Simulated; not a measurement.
## YHg under pressure: fit and missing row

YHg, Pm-3m, a = 3.705 Å. The structure is a COD entry; whether it is the stable form wasn't checked. The program: r2SCAN, PAW, 500 eV, Γ-centred 12×12×12 mesh on 2 atoms, Gaussian smearing 0.10 eV; no spin polarisation. Cell and atoms are relaxed at each pressure, and no other structure is tried, so the rows at high pressure may lie past a change of phase.

```
V (Å³/atom) P (GPa)
          ?    89.93
     18.194    50.04
     20.528    24.94
     22.459    11.99
     24.205     4.00
     25.078     1.00
     25.421    -0.03
     25.770    -1.00
```

Q: Take V0 = 25.421 Å³/atom, count pressures from its P0 = -0.03 GPa, fit the third-order Birch–Murnaghan form to the other rows, and predict the missing volume.

A: With the Eulerian strain f = ½[(V0/V)^(2/3) − 1] and y = (P − P0)/[3f(1 + 2f)^(5/2)], the form is the line y = B0 + 1.5 B0 (B0′ − 4) f. Rows (f, y): 0.12490, 76.5; 0.07659, 76.1; 0.04305, 75.7; 0.01661, 74.5; 0.00455, 73.8; -0.00452, 73.2. Means f = 0.04353, y = 74.967; Σ(Δf)² = 0.01227, ΣΔfΔy = 0.3048; the slope is their ratio. y = 73.89 + 24.85 f GPa, so B0 = 73.9 GPa and B0′ = 4 + 2 × (24.85)/(3 × 73.89) = 4.22. P = 89.93 GPa is met at f = 0.17848 (y = 78.33), so V = V0 (1 + 2f)^(−3/2) = 16.082 Å³/atom. The run gave 15.974 Å³/atom, so the fit is 0.108 Å³/atom too high, 1.1 % of the span of the series, against an rms of 0.014 Å³/atom on the fitted rows. The row lies outside the fitted range. A fourth-order term fitted to the same rows gives P = 88.50 GPa at this row's volume (the line 92.59, the run 89.93), which recovers part of the miss. Also, this row ran on the mesh 14×14×14, its neighbour on 12×12×12, which can shift it a little.

The mesh isn't the same in all rows (12×12×12, 14×14×14). Spin–orbit coupling is left out, which can shift energies with elements as heavy as these.

Timing: 8 of the runs behind this (inputs of 2 atoms) took 46 to 84 s of wall time each (median 77 s), on one thread of Arm Neoverse V1 (where recorded). Of these: r2SCAN cell relaxation, 46 s. Some hosts were shared with other jobs. The program was a development build.
